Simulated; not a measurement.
**CaZn$_{2}$P$_{2}$, a database entry at a rescaled volume**

```
Zn P Ca
1.0
     2.03798    3.52989    0.00000
    -2.03798    3.52989    0.00000
     0.00000    0.00000    6.90027
Zn P Ca
2 2 1
Direct
  0.33330 0.33340 0.63180
  0.66670 0.66660 0.36820
  0.33330 0.33340 0.26060
  0.66670 0.66660 0.73940
  0.00000 0.00000 0.00000
```

Method: r2SCAN, no spin polarisation; PAW, plane waves to 500 eV, 7×7×4 Γ-centred mesh, fermi-dirac occupations (width 0.1 eV), atoms fixed.

Question: Where is the largest force?

Answer: The largest is on P3 (and as large on other atoms): 0.30 eV/Å, components (0.00, 0.00, 0.30). It makes 72° with the line to a nearest neighbour, Zn2 at 2.47 Å.

Question: How is the charge shared?

Answer: Bader charges in e: Ca +1.46, Zn +0.64, P -1.38. In the mean Ca gives up most and P takes most.

Question: What does the stress say?

Answer: The pressure is -3.3 GPa (compression positive), so with the atoms held at these fractions the cell would first shrink.

Question: What is the formation energy?

Answer: -0.84 eV an atom against the elements' usual phases (free molecules for gases, crystals otherwise, with no correction for O₂ or N₂), so it is bound against them; other compounds may still compete. Relaxing would lower it.

Question: What is the band gap?

Answer: The gap is 1.20 eV, indirect (the least direct gap found is 1.33 eV). A semilocal functional usually gives too small a gap.

Origin: a database entry at a rescaled volume.

The run behind this (5 atoms in its input) took 55 s of wall time on one thread (processor not recorded). The program was a development build.
